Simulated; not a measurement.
Trial structures of ErB2C2: starts and ends

All numbers below come from an electronic-structure code, DFT PBE, scalar-relativistic, plane waves, PAW, and for the lanthanide a 4f-in-core norm-conserving potential. All cells share a 770 eV cutoff and Γ-centred k meshes spaced about 0.3 Å⁻¹ or finer (0.25 for metals, 2π included). No spin polarisation in the final relaxations.

Each guess was relaxed in cell and atoms at zero pressure, within the symmetry of its start. All energies are static (0 K, no zero-point motion). Coordination counts C atoms around B and Er (those within 1.25 times the shortest such distance or 1.15 times the sum of covalent radii, 1.27 where that leaves under three; a plus sign parts nearer from farther groups).

| guess | made from | start group | V start (Å³/atom) | end group | V end (Å³/atom) | coordination at the end | gap on mesh (eV) | E over the lowest end (meV/atom) |
| --- | --- | --- | --- | --- | --- | --- | --- | --- |
| 1 | CaZn2As2 type | P-3m1 | 13.6 | P-3m1 | 8.6 | Er 6, B 4 | 0 | 0 |
| 2 | Ti2CCl2 type | P-3m1 | 11.1 | ? | ? | ? | ? | ? |
| 3 | random cell | P222_1 | 13.3 | Pmma | 11.8 | Er 4+4, B 2 | 0 | 139 |
| 4 | SmB2Os2 type | Fddd | 13.4 | Fddd | 8.7 | Er 6, B 4 | 0 | 122 |

Guess 2 as it starts:

Space group P-3m1 (No. 164). a = 2.821 Å, b = 2.821 Å, c = 8.074 Å, α = 90.00°, β = 90.00°, γ = 120.00°
```tsv
atom	site	symmetry	x	y	z
Er	1b	-3m.	0.0000	0.0000	0.5000
B	2d	3m.	0.3333	0.6667	0.6175
C	2d	3m.	0.3333	0.6667	0.2003
```

Question: Fill in the missing row: what does this guess relax into, and where does it rank?

Answer: It ends in space group P-3m1 (No. 164), with a = 2.853 Å, c = 7.616 Å, 10.7 Å³/atom and no gap. It lies 40 meV/atom over the lowest end, above guess 1 and below guess 4. The shortest distance is 1.65 Å (B–C) in this end and 1.73 Å (B–C) in the lowest (guess 1).

```cif
data_structure
_symmetry_space_group_name_H-M 'P-3m1'
_symmetry_Int_Tables_number 164
_cell_length_a 2.8529
_cell_length_b 2.8529
_cell_length_c 7.6157
_cell_angle_alpha 90.000
_cell_angle_beta 90.000
_cell_angle_gamma 120.000
_cell_volume 53.68
loop_
_atom_site_label
_atom_site_type_symbol
_atom_site_symmetry_multiplicity
_atom_site_Wyckoff_symbol
_atom_site_fract_x
_atom_site_fract_y
_atom_site_fract_z
_atom_site_occupancy
Er1 Er 1 b 0.00000 0.00000 0.50000 1
B1 B 2 d 0.33333 0.66667 0.77400 1
C1 C 2 d 0.33333 0.66667 0.24071 1
```

Formation energies are uncorrected and refer to the elements' standard structures at the same level.

Question: Is the lowest end bound against the elements?

Answer: Too close to call: its formation energy is 0.00 eV/atom. The formation energy is too near zero to say whether this cell lies below the elements.

In P-3m1 at 8.6 Å³/atom, P-3m1 at 10.7 Å³/atom an odd number of valence electrons (the lanthanide is held trivalent, its 4f shell in the core) allows no gap without spin; another valence of the lanthanide, a larger cell or a magnetic state could open one. The reference form of C is held partly by dispersion forces, which this level lacks. Cells relaxed within their symmetry can be saddle points. A cell as deposited in COD, relaxed alike (P4/mbm), lies 0.44 eV/atom below the lowest cell that the search refined. Some candidate types were left out of the draw beforehand, so a known form may be missing.

The lanthanide is trivalent by construction, without f bands, f moments or other valences. The reference runs of the other elements, and any phases without the lanthanide, used 420 eV, which shifts energies against them by under 10 meV/atom. The lanthanide's reference is the lowest of its hcp, dhcp and fcc cells.

Time and hardware: 9 of the runs behind this (PBE cell relaxation; inputs of 5 to 10 atoms) took 14 s to 4.3 min of wall time each (median 81 s), on one thread of Intel Xeon 6975P-C (Granite Rapids). Launch command: `dft run input.yaml --threads 1 --pin off --max-ram 2816MiB --backend cpu --events-out ev --progress --plain --runs-dir out`. The hosts were shared, and the program was a development build.
